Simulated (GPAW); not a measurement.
Input of a GPAW 26.7.0 run:

Contents of run.py:

```python
from ase.calculators.mixing import SumCalculator
from ase.filters import FrechetCellFilter
from ase.io import read, write
from ase.optimize import LBFGS
from dftd3.ase import DFTD3
from gpaw import GPAW, PW

atoms = read('POSCAR')

calc = GPAW(mode=PW(800),
            xc='PBE',
            kpts={'size': (11, 11, 11), 'gamma': True},
            occupations={'name': 'fermi-dirac', 'width': 0.05},
            nbands=16,
            convergence={'density': 1e-05, 'forces': 0.0001},
            maxiter=150,
            txt='gpaw.txt')
atoms.calc = SumCalculator([calc, DFTD3(method='pbe', damping='d3bj')])
opt = LBFGS(FrechetCellFilter(atoms), trajectory='relax.traj', logfile='-')
done = opt.run(fmax=0.02, steps=40)
calc.write('gs.gpw')
write('result.traj', atoms)
print('Converged:', done)
print('Cell:', atoms.cell.cellpar().round(4))
print('Volume:', round(atoms.get_volume(), 4))
print(atoms.get_scaled_positions().round(5))
```

Contents of POSCAR:

```
MgO
1.0
    0.0000000000      2.0970013927      2.0970013927
    2.0970013927      0.0000000000      2.0970013927
    2.0970013927      2.0970013927      0.0000000000
Mg O
1 1
Direct
    0.0000000000      0.0000000000      0.0000000000
    0.5000000000      0.5000000000      0.5000000000
```

Potentials or basis: GPAW PAW data sets (gpaw-data 1.2.1), pw.

Command:

```bash
$ OMP_NUM_THREADS=1 python run.py
```

**Question.** Predict the dispersion energy per atom.

**Answer.** -0.294 eV.

**Question.** Estimate the relaxed cell.

**Answer.** a = 2.975 Å, b = 2.975 Å, c = 2.975 Å, α = 60.00°, β = 60.00°, γ = 60.00°.

Final structure:
```
Mg O
1.0
     0.00000    2.10396    2.10396
     2.10396    0.00000    2.10396
     2.10396    2.10396    0.00000
Mg O
1 1
Direct
  0.00000 0.00000 0.00000
  0.50000 0.50000 0.50000
```

Caveat: the real-space grid changes only in steps as the cell moves.

The PBE+D3(BJ) cell relaxation behind this (2 atoms in its input) needed 18 s of wall time on one thread of Intel Xeon 6975P-C (Granite Rapids). The host was shared with other jobs, which can slow a run.
